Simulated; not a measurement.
# SiO₂: generalised stacking fault

Method: DFT PBE, scalar-relativistic, plane waves, PAW. The runs took a 420 eV cutoff, a Γ-centred 5×5×2 mesh and Gaussian smearing (0.05 eV). No spin polarisation. Energies are free energies at this smearing, counted from the undisturbed cell; pressure is positive in compression.

The undisturbed cell (relaxed at this level; this form isn't the usual structure):

```
CELL_PARAMETERS angstrom
-5.10538 0.00000 0.00000
-2.55269 -4.42139 0.00000
0.00000 0.00000 11.17009
ATOMIC_POSITIONS crystal
Si 0.50000 0.50000 0.79167
Si 0.50000 0.50000 0.29167
Si 0.00000 0.50000 0.95833
Si 0.00000 0.50000 0.45833
Si 0.50000 0.00000 0.62500
Si 0.50000 0.00000 0.12500
O 0.20802 0.20802 0.04167
O 0.20802 0.20802 0.54167
O 0.79198 0.41604 0.87500
O 0.79198 0.41604 0.37500
O 0.41604 0.79198 0.70833
O 0.41604 0.79198 0.20833
O 0.79198 0.79198 0.04167
O 0.79198 0.79198 0.54167
O 0.20802 0.58396 0.87500
O 0.20802 0.58396 0.37500
O 0.58396 0.20802 0.70833
O 0.58396 0.20802 0.20833
```

The cut lies on the cell's a–b face, a (0 0 1) plane (indices in the standard cell, whose axes needn't be the Cartesian ones shown) of area 22.57 Å², between layers 0.93 Å apart. Vector c is tilted by f times 1·a − 1·b (length 5.105 Å) with the atoms' Cartesian places fixed: one unrelaxed fault a cell.

```
     f  γ (mJ/m²)
0.0000          0
0.1000       3997
0.2000      16625
0.3000      17933
0.4000       7311
0.5000       4179
```

By symmetry 0.6000 repeats 0.4000, 0.8000 repeats 0.2000, 0.7000 repeats 0.3000, 0.9000 repeats 0.1000 in energy, with the opposite slope along the path.

Cost: 6 runs of about 2.8 core-minutes in all, on AMD EPYC 7B13 (Zen 3) (shared hosts).